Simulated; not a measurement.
**SnAs (Fm-3m): from the first guess to the electronic structure**

What volume does SnAs (Fm-3m) take, and is it a metal or an insulator at this level? The pressure is brought towards zero step by step, and the electronic structure follows.

The COD entry's cell or inner coordinates are ideal or old and differ from later refinements, so a difference from it is no clean test against experiment.

Method: DFT PBE, scalar-relativistic, plane waves, PAW.

**The experiment to reproduce.**

From “Electronic Band Structure and Superconducting Properties of SnAs”, 2019, arxiv:1910.07426, for a bulk crystal of SnAs: lattice constant a 5.72513 ± 0.00004 Å.

How close the calculation comes is told below.

### Step 1. The structure to begin with

It takes space group Fm-3m (No. 225, cubic). Conventional cell: a = 5.681 Å, b = 5.681 Å, c = 5.681 Å, α = 90.00°, β = 90.00°, γ = 90.00°. Sn (site symmetry m-3m) has 6 As at 2.84 Å as nearest neighbours. Around As (site symmetry m-3m) lie 6 Sn at 2.84 Å.

As a file:

```xyz
2
Lattice="0.0000 2.8405 2.8405 2.8405 0.0000 2.8405 2.8405 2.8405 0.0000" Properties=species:S:1:pos:R:3 pbc="T T T"
Sn    0.0000    0.0000    0.0000
As    2.8405    2.8405    2.8405
```

### Step 2. The first run

input.yaml reads:

```yaml
crystal:
  lattice:
    - [0.0, 2.8405, 2.8405]
    - [2.8405, 0.0, 2.8405]
    - [2.8405, 2.8405, 0.0]
  atoms:
    - { symbol: Sn, position: [0.0, 0.0, 0.0] }
    - { symbol: As, position: [0.5, 0.5, 0.5] }
basis:
  ecutwfc: 420
  ecutrho_ratio: 4
kpoints:
  mp_grid: { grid: [14, 14, 14] }
hamiltonian:
  xc: pbe
scf:
  occupations: { method: gaussian, width: 0.05 }
output:
  forces: true
  stress: true
  eigenvalues: true
```

Launch:

```sh
$ dft run input.yaml --threads 1 --pin off --max-ram 2560MiB --backend cpu --events-out ev --progress --plain --runs-dir out
```

Output, shortened:

```text
Warning: RAYON_NUM_THREADS=1 ignored (pool sized by the plan → 1); use --threads N
[...]
Pseudopotentials: kind: paw
Pseudopotential: Sn, paw, valence charge 14, recommended cutoff 420 eV (normal), Sn.paw
Pseudopotential: As, paw, valence charge 15, recommended cutoff 420 eV (normal), As.paw
Functional definition: PBE
[...]
Crystal: 2 atoms, lattice volume = 45.837 Å³
Basis set: ecut = 420 eV, 893 PW (Γ), exchange–correlation on 54×54×54 points (8 copies of the dense FFT grid, shifted against one another)
Bands: 19, of which v1, the nominal top of the filled ones, is band 15 counted from 1 (14 counted from 0)
Symmetry: 48 space group operations
Space group: Fm-3m (ITA 225), of the structure as read, at distance tolerance 3.6e-5 Å
k-points: 104 of 2744
[...]
SCF iter   1: F=—  HF=-10880.431552 eV  |F-HF|=—  |Δ(HF+E_count)|=         —  Δρ=1.19e-3  dr2=8.68e-4  ethr=1.77e-3  ⟨swp⟩=6.0  Hψ=9727  notcnv=0
[...]
SCF iter   6: F=-10880.430669 eV  HF=-10880.430669 eV  |F-HF|=3.63e-8  |Δ(HF+E_count)|=   1.00e-7  Δρ=9.80e-6  dr2=3.18e-8  ethr=3.45e-10  ⟨swp⟩=6.8  Hψ=9621  notcnv=0
[...]
SCF converged after 6 iterations
Free energy (F): -10880.430669 eV
[...]
E sigma→0 (E₀):  -10880.430422 eV
Entropy (-TS):   -0.000494 eV (-0.247 meV/atom)
Fermi energy:    11.482870 eV
[...]
--- Forces (eV/Å), atoms counted from 1 ---
  atom   1  Sn    -0.00000000     0.00000000     0.00000000
  atom   2  As     0.00000000    -0.00000000     0.00000000
[...]
--- Stress (GPa, compression-positive) ---
        4.769840      -0.000000       0.000000
       -0.000000       4.769840       0.000000
       -0.000000      -0.000000       4.769840
  P = ⅓ Tr σ = 4.7698 GPa (47.698 kbar)
--- Band table (eV; the first three rows and the last of 104) ---
  k-point 0: bands = ["-24.0799", "-24.0799", "-24.0731", "-24.0731", "-24.0731", "-10.1281", "-10.1281", "-10.1191", "-10.1191", "-10.1191", "-1.9036", "8.9640", "10.3258", "10.3258", "10.3258", "17.0550", "17.0550", "17.0550", "17.4907"]
[...]
```

Run time: 4.6 s. Hardware: 1 thread of Arm Neoverse V1, shared host; peak memory 0.36 GiB.

This gives: volume 22.918 Å³/atom, pressure 4.77 GPa, no gap.

### Step 3. Stepping to 23.647 Å³/atom

input.yaml: that of step 2 with these lines changed.

```diff
@@ -2,5 +2,5 @@
   lattice:
-    - [0.0, 2.8405, 2.8405]
-    - [2.8405, 0.0, 2.8405]
-    - [2.8405, 2.8405, 0.0]
+    - [0.0, 2.8702946755, 2.8702946755]
+    - [2.8702946755, 0.0, 2.8702946755]
+    - [2.8702946755, 2.8702946755, 0.0]
   atoms:
```

Launch:

```sh
$ dft run input.yaml --threads 1 --pin off --max-ram 2560MiB --backend cpu --events-out ev --progress --plain --runs-dir out
```

Output, shortened:

```text
Warning: RAYON_NUM_THREADS=1 ignored (pool sized by the plan → 1); use --threads N
[...]
[... 4 set-up lines as earlier in the session ...]
[...]
Crystal: 2 atoms, lattice volume = 47.294 Å³
Basis set: ecut = 420 eV, 941 PW (Γ), exchange–correlation on 60×60×60 points (8 copies of the dense FFT grid, shifted against one another)
Bands: 19, of which v1, the nominal top of the filled ones, is band 15 counted from 1 (14 counted from 0)
[... 2 set-up lines as earlier in the session ...]
k-points: 104 of 2744
[...]
SCF iter   1: F=—  HF=-10880.463448 eV  |F-HF|=—  |Δ(HF+E_count)|=         —  Δρ=1.25e-3  dr2=1.06e-3  ethr=1.77e-3  ⟨swp⟩=6.0  Hψ=9705  notcnv=0
[...]
SCF iter   7: F=-10880.462475 eV  HF=-10880.462475 eV  |F-HF|=1.09e-7  |Δ(HF+E_count)|=   1.81e-7  Δρ=1.57e-5  dr2=9.07e-8  ethr=3.45e-10  ⟨swp⟩=4.1  Hψ=8958  notcnv=0
[...]
SCF converged after 7 iterations
Free energy (F): -10880.462475 eV
[...]
E sigma→0 (E₀):  -10880.462300 eV
Entropy (-TS):   -0.000350 eV (-0.175 meV/atom)
Fermi energy:    10.947871 eV
[...]
--- Forces (eV/Å), atoms counted from 1 ---
  atom   1  Sn    -0.00000000    -0.00000000     0.00000000
  atom   2  As     0.00000000     0.00000000     0.00000000
[...]
--- Stress (GPa, compression-positive) ---
        2.291327      -0.000000       0.000000
        0.000000       2.291327       0.000000
        0.000000      -0.000000       2.291327
  P = ⅓ Tr σ = 2.2913 GPa (22.913 kbar)
--- Band table (eV; the first three rows and the last of 104) ---
  k-point 0: bands = ["-24.5527", "-24.5527", "-24.5468", "-24.5468", "-24.5468", "-10.6081", "-10.6081", "-10.6005", "-10.6005", "-10.6005", "-2.1583", "8.2388", "9.8662", "9.8662", "9.8662", "16.4102", "16.4102", "16.4102", "16.9949"]
[...]
```

Wall time 5 s (1 thread of Arm Neoverse V1, shared host); peak memory 0.37 GiB.

This gives: volume 23.647 Å³/atom, pressure 2.29 GPa, a metal on this mesh.

### Step 4. Volume 24.452 Å³/atom

input.yaml: that of step 3 with these lines changed.

```diff
@@ -2,5 +2,5 @@
   lattice:
-    - [0.0, 2.8702946755, 2.8702946755]
-    - [2.8702946755, 0.0, 2.8702946755]
-    - [2.8702946755, 2.8702946755, 0.0]
+    - [0.0, 2.9025033866, 2.9025033866]
+    - [2.9025033866, 0.0, 2.9025033866]
+    - [2.9025033866, 2.9025033866, 0.0]
   atoms:
```

Launch:

```sh
$ dft run input.yaml --threads 1 --pin off --max-ram 2560MiB --backend cpu --events-out ev --progress --plain --runs-dir out
```

Output, shortened:

```text
Warning: RAYON_NUM_THREADS=1 ignored (pool sized by the plan → 1); use --threads N
[...]
[... 4 set-up lines as earlier in the session ...]
[...]
Crystal: 2 atoms, lattice volume = 48.904 Å³
Basis set: ecut = 420 eV, 941 PW (Γ), exchange–correlation on 60×60×60 points (8 copies of the dense FFT grid, shifted against one another)
Bands: 19, of which v1, the nominal top of the filled ones, is band 15 counted from 1 (14 counted from 0)
[... 1 set-up line as earlier in the session ...]
Space group: Fm-3m (ITA 225), of the structure as read, at distance tolerance 3.7e-5 Å
k-points: 104 of 2744
[...]
SCF iter   1: F=—  HF=-10880.474750 eV  |F-HF|=—  |Δ(HF+E_count)|=         —  Δρ=1.24e-3  dr2=1.27e-3  ethr=1.77e-3  ⟨swp⟩=6.0  Hψ=9747  notcnv=0
[...]
SCF iter   6: F=-10880.473576 eV  HF=-10880.473576 eV  |F-HF|=4.07e-8  |Δ(HF+E_count)|=   3.39e-9  Δρ=7.57e-6  dr2=2.40e-8  ethr=2.74e-10  ⟨swp⟩=3.9  Hψ=7899  notcnv=0
[...]
SCF converged after 6 iterations
Free energy (F): -10880.473576 eV
[...]
E sigma→0 (E₀):  -10880.473489 eV
Entropy (-TS):   -0.000174 eV (-0.087 meV/atom)
Fermi energy:    10.392567 eV
[...]
--- Forces (eV/Å), atoms counted from 1 ---
  atom   1  Sn    -0.00000000    -0.00000000    -0.00000000
  atom   2  As     0.00000000     0.00000000     0.00000000
[...]
--- Stress (GPa, compression-positive) ---
       -0.011769      -0.000000      -0.000000
       -0.000000      -0.011769       0.000000
       -0.000000       0.000000      -0.011769
  P = ⅓ Tr σ = -0.0118 GPa (-0.118 kbar)
--- Band table (eV; the first three rows and the last of 104) ---
  k-point 0: bands = ["-25.0457", "-25.0457", "-25.0406", "-25.0406", "-25.0406", "-11.1094", "-11.1094", "-11.1032", "-11.1032", "-11.1032", "-2.4247", "7.4902", "9.3900", "9.3900", "9.3900", "15.7392", "15.7392", "15.7392", "16.4806"]
[...]
```

Wall time 4.7 s (1 thread of Arm Neoverse V1, shared host); peak memory 0.37 GiB.

This gives: volume 24.452 Å³/atom, pressure -0.01 GPa, a metal on this mesh.

### Step 5. Pressure against volume so far

```csv
step,level,mesh,relaxed,volume (Å³/atom),pressure (GPa)
2,PBE,14×14×14,nothing,22.918,4.77
3,PBE,14×14×14,nothing,23.647,2.29
4,PBE,14×14×14,nothing,24.452,-0.01
```

How the cell compares, before and after:

| cell as typed | before | after | change |
| --- | --- | --- | --- |
| a (Å) | 4.017 | 4.105 | +2.2 % |
| b (Å) | 4.017 | 4.105 | +2.2 % |
| c (Å) | 4.017 | 4.105 | +2.2 % |
| volume (Å³/atom) | 22.918 | 24.452 | +6.7 % |
| shortest distance (Å) | 2.841 | 2.903 | +2.2 % |
| space group | Fm-3m | Fm-3m | same |

### Step 6. Bands and density of states at the final cell

input.yaml: that of step 4 with these lines changed.

```diff
@@ -13,2 +13,7 @@
   mp_grid: { grid: [14, 14, 14] }
+  band_path:
+    path:
+      - [[0.0, 0.0, 0.0], [0.5, 0.0, 0.5], [0.625, 0.25, 0.625]]
+      - [[0.375, 0.375, 0.75], [0.0, 0.0, 0.0], [0.5, 0.5, 0.5], [0.5, 0.25, 0.75], [0.5, 0.0, 0.5]]
+    npoints: 14
 hamiltonian:
@@ -17,2 +22,3 @@
   occupations: { method: gaussian, width: 0.05 }
+  n_extra_bands: 11
 output:
@@ -21 +27,4 @@
   eigenvalues: true
+  populations: true
+  dos: { projected: true, de: 0.02, nscf_kmesh: { grid: [21, 21, 21] } }
+  bader: true
```

Launch:

```sh
$ dft run input.yaml --threads 1 --pin off --max-ram 2560MiB --backend cpu --events-out ev --progress --plain --runs-dir out
```

Output:

```text
Warning: RAYON_NUM_THREADS=1 ignored (pool sized by the plan → 1); use --threads N
scf.n_extra_bands = 11 over 15 filled bands (N_el = 29.0): the run solves 26 bands
Engine: dft, aarch64-unknown-linux-gnu
[... 4 set-up lines as earlier in the session ...]
  parameter kappa = 0.804
  parameter beta = 0.06672455060314922
  exchange = pbe_x(kappa = kappa, mu = beta*pi^2/3)
  correlation = pbe_c(beta = beta)
Crystal: 2 atoms, lattice volume = 48.904 Å³
Basis set: ecut = 420 eV, 941 PW (Γ), exchange–correlation on 60×60×60 points (8 copies of the dense FFT grid, shifted against one another)
Bands: 26, of which v1, the nominal top of the filled ones, is band 15 counted from 1 (14 counted from 0)
[... 2 set-up lines as earlier in the session ...]
k-points: 104 of 2744
Non-local potential: Sn, projectors of the file, l = 0: 2, l = 1: 2, l = 2: 2, l = 3: 2
Non-local potential: As, projectors of the file, l = 0: 2, l = 1: 2, l = 2: 3, l = 3: 1
PAW form: soft (Blöchl's): semilocal exchange-correlation on the pseudo side does not see the compensation charge
PAW one-centre angular grid: Sn, 590 points (default); XC on 64 Gauss nodes
PAW one-centre angular grid: As, 590 points (default); XC on 64 Gauss nodes
Initial density: superposition of atomic densities (neutral atoms: chi_scale 0, normalization atom), corrected by the library's trained network
Initial wavefunctions: pseudopotential atomic-orbital guess
Functional: x = pbe(κ = 0.804, μ = 0.2195149727645171), c = pbe(β = 0.06672455060314922)
SCF iter   1: F=—  HF=-10880.474621 eV  |F-HF|=—  |Δ(HF+E_count)|=         —  Δρ=1.22e-3  dr2=1.20e-3  ethr=1.77e-3  ⟨swp⟩=6.0  Hψ=12951  notcnv=0  defer=87
preconditioner: auto → none  [insulator: Δε(μ)=0.111 eV  Ē_g=23.530 eV  σ=0.050 eV  W_gap=0.88  n_scr=14 (ndim 8)  ℏωp=23.1 eV  f_vac=0.001  D(μ)=0.15/eV (n_scr^D=0)  ε∞_Penn≈2.0]
SCF iter   2: F=—  HF=-10880.473630 eV  |F-HF|=—  |Δ(HF+E_count)|=   9.91e-4  Δρ=6.34e-4  dr2=3.48e-4  ethr=4.15e-6  ⟨swp⟩=2.6  Hψ=4480  notcnv=0  defer=222
SCF iter   3: F=—  HF=-10880.473643 eV  |F-HF|=—  |Δ(HF+E_count)|=   1.30e-5  Δρ=4.07e-4  dr2=6.70e-5  ethr=1.20e-6  ⟨swp⟩=2.0  Hψ=3579  notcnv=0  defer=222
SCF iter   4: F=—  HF=-10880.473580 eV  |F-HF|=—  |Δ(HF+E_count)|=   6.27e-5  Δρ=1.22e-4  dr2=6.18e-6  ethr=2.31e-7  ⟨swp⟩=2.0  Hψ=3553  notcnv=0  defer=222
iter 5 did not close the SCF: its close was put off for the readings that it lacked (scf_convergence_deferred on its scf_iter line)
SCF iter   5: F=-10880.473576 eV  HF=-10880.473576 eV  |F-HF|=4.04e-8  |Δ(HF+E_count)|=   3.89e-6  Δρ=1.20e-5  dr2=3.82e-8  ethr=2.13e-8  ⟨swp⟩=2.0  Hψ=3579  notcnv=0  defer=222
SCF iter   6: F=-10880.473576 eV  HF=-10880.473576 eV  |F-HF|=5.49e-8  |Δ(HF+E_count)|=   7.84e-8  Δρ=7.99e-6  dr2=3.05e-8  ethr=1.32e-10  ⟨swp⟩=7.6  Hψ=12431  notcnv=0
SCF 1 converged in 6 iterations: F = -10880.473576 eV  dr2 = 3.05e-8
NSCF: frozen V_eff on 86 k-points
NSCF: frozen V_eff on 286 k-points
SCF converged after 6 iterations
Free energy (F): -10880.473576 eV
Harris-Foulkes:  -10880.473576 eV  (|F-HF|=5.49e-8)
Internal energy: -10880.473402 eV  (E = F + TS)
E sigma→0 (E₀):  -10880.473489 eV
Entropy (-TS):   -0.000174 eV (-0.087 meV/atom)
Fermi energy:    10.392576 eV
--- Per-component energies (eV) ---
  E_band       = -315.033874
  E_kinetic    = 288.768360
  E_local      = -2540.378780  (includes V_loc(G=0)·N_el)
  E_nonlocal   = -703.026354
  E_hartree    = 1468.735388
  E_xc         = -461.615083
  E_vxc        = -175.074547  (∫ρ·V_xc dr)
  E_paw        = -5971.278593  (= ΣΔE_a)
  E_vpaw       = -122.805957  (= ΣTr[D̂ρ^β])
  E_aug_tail   = 0.000010  (compensation charges beyond the density's cutoff)
  E_ewald      = -2961.678350
  E_smearing   = -0.000174  (= −TS)
  E_closure    = 0.000000  (closes the sum)
  Σ components = -10880.473576   (vs F -10880.473576, Δ=0.00e0)
--- Forces (eV/Å), atoms counted from 1 ---
  atom   1  Sn    -0.00000000     0.00000000     0.00000000
  atom   2  As     0.00000000    -0.00000000     0.00000000
  max |Σ_I F_I| component: 7.89e-31 eV/Å
--- Stress (GPa, compression-positive) ---
       -0.011726      -0.000000      -0.000000
       -0.000000      -0.011726      -0.000000
       -0.000000      -0.000000      -0.011726
  P = ⅓ Tr σ = -0.0117 GPa (-0.117 kbar)
--- Band table (eV; the first three rows and the last of 104) ---
  k-point 0: bands = ["-25.0456", "-25.0456", "-25.0404", "-25.0404", "-25.0404", "-11.1094", "-11.1094", "-11.1033", "-11.1033", "-11.1033", "-2.4247", "7.4902", "9.3900", "9.3900", "9.3900", "15.7392", "15.7392", "15.7392", "16.4806", "16.4806", "16.4806", "18.5746", "19.2017", "19.2017", "21.0918", "33.2667"]
  k-point 1: bands = ["-25.0455", "-25.0455", "-25.0404", "-25.0404", "-25.0404", "-11.1099", "-11.1099", "-11.1031", "-11.1025", "-11.1025", "-2.3666", "7.0275", "9.3965", "9.3965", "9.7448", "15.3517", "15.3517", "15.3524", "16.4857", "16.6331", "16.6331", "19.0952", "19.6755", "19.6755", "21.4399", "32.2489"]
  k-point 2: bands = ["-25.0455", "-25.0455", "-25.0404", "-25.0403", "-25.0403", "-11.1115", "-11.1115", "-11.1027", "-11.1001", "-11.1001", "-2.1939", "6.1115", "9.4204", "9.4204", "10.3296", "14.5799", "14.5799", "14.6689", "16.4967", "17.0153", "17.0153", "20.3150", "20.7753", "20.7753", "22.3379", "30.4134"]
  k-point 103: bands = ["-25.0457", "-25.0450", "-25.0402", "-25.0398", "-25.0392", "-11.1383", "-11.1083", "-11.0996", "-11.0912", "-11.0760", "0.1707", "3.5524", "5.6148", "6.1111", "10.7770", "13.0401", "15.7394", "17.0550", "18.5916", "19.3823", "23.3038", "24.3592", "24.6257", "24.7794", "25.1058", "26.8072"]
--- Löwdin populations: 2 sites ---
  site symbol       q [e]
     0     Sn     13.6640
     1     As     15.2768
  spilling = 0.002043 (of n_electrons = 29.000000)
--- Bader charges: 2 sites ---
  site symbol  charge [e]  shift [e]
     0     Sn      0.6640     0.0000
     1     As     -0.6640     0.0000
  estimated error of the sums over rays = 2.6e-4 e
```

It took 27 s on 1 thread of Arm Neoverse V1, shared host; peak memory 0.46 GiB.

In short: volume 24.452 Å³/atom, pressure -0.01 GPa, no gap.

Band energies at the corners of the path (eV from the Fermi level), the three nearest on each side:

```csv
point,filled,empty
Γ,-1.00 -1.00 -1.00,5.35 5.35 5.35
X,-5.49 -3.09 -3.09,2.91
U,-4.99 -2.48 -1.72,4.55 4.90 6.00
K,-4.99 -2.48 -1.72,4.55 4.90 6.00
L,-8.21 -0.55 -0.55,0.90 1.43 1.43
W,-6.89 -4.54 -4.54,0.85 2.14 6.01
```

Empty levels over 7.0 eV, where the set of bands solved is no longer complete, are left out.

Bands that cross the Fermi level on the path (counted from 0), with the number of crossings: 14: 6.

States per cell in windows of 1 eV (zero at the Fermi level), total and by projection:

```csv
from,to,total,As 4p,Sn 5p,Sn 5s
-7,-6,0.75,0.20,0.03,0.41
-6,-5,0.34,0.11,0.04,0.13
-5,-4,0.58,0.27,0.21,0.06
-4,-3,0.94,0.51,0.35,0.05
-3,-2,1.27,0.75,0.43,0.05
-2,-1,1.25,0.78,0.35,0.07
-1,0,0.94,0.57,0.23,0.10
0,1,0.93,0.44,0.26,0.18
1,2,0.58,0.09,0.38,0.03
2,3,1.05,0.21,0.68,0.04
3,4,1.20,0.29,0.51,0.05
4,5,1.45,0.36,0.56,0.05
5,6,1.26,0.33,0.49,0.03
```

Below -7 eV the file holds 0.9 more states, down to its end at -10 eV.

### Step 7. Outcome

```
                 quantity                                                                      value
              space group                                                            Fm-3m (No. 225)
        conventional cell  a = 5.805 Å, b = 5.805 Å, c = 5.805 Å, α = 90.00°, β = 90.00°, γ = 90.00°
                   volume                                                             24.452 Å³/atom
                 pressure                                                                  -0.01 GPa
                      gap                                                               none (metal)
states at the Fermi level                                                       0.69 per eV per cell
            Bader charges                                                       Sn +0.66; As -0.66 e
```

**Reading.** Over the 3 runs shown the cell moved from 22.92 to 24.45 Å³/atom, a change of +6.7 %, where the pressure is zero within 0.01 GPa. Bands cross the Fermi level, so it is a metal at this level; the largest share of the states at the Fermi level is As 4p (45 % of the projected weight, then Sn 5p with 32 %). Sn gives up the most charge, +0.66 e by Bader's partition. A measured lattice constant a of SnAs is 5.72513 Å (quoted in “Electronic Band Structure and Superconducting Properties of SnAs”, 2019, arxiv:1910.07426); the calculated 5.805 Å misses it by +1.4 %. 3 values of this kind are on record (5.721 to 5.72513 Å); this one was drawn at random among those near their median, those with a stated uncertainty first. The calculation is for 0 K without zero-point motion. Spin–orbit coupling is left out, though the cell holds Sn; it can open a gap where p bands cross.
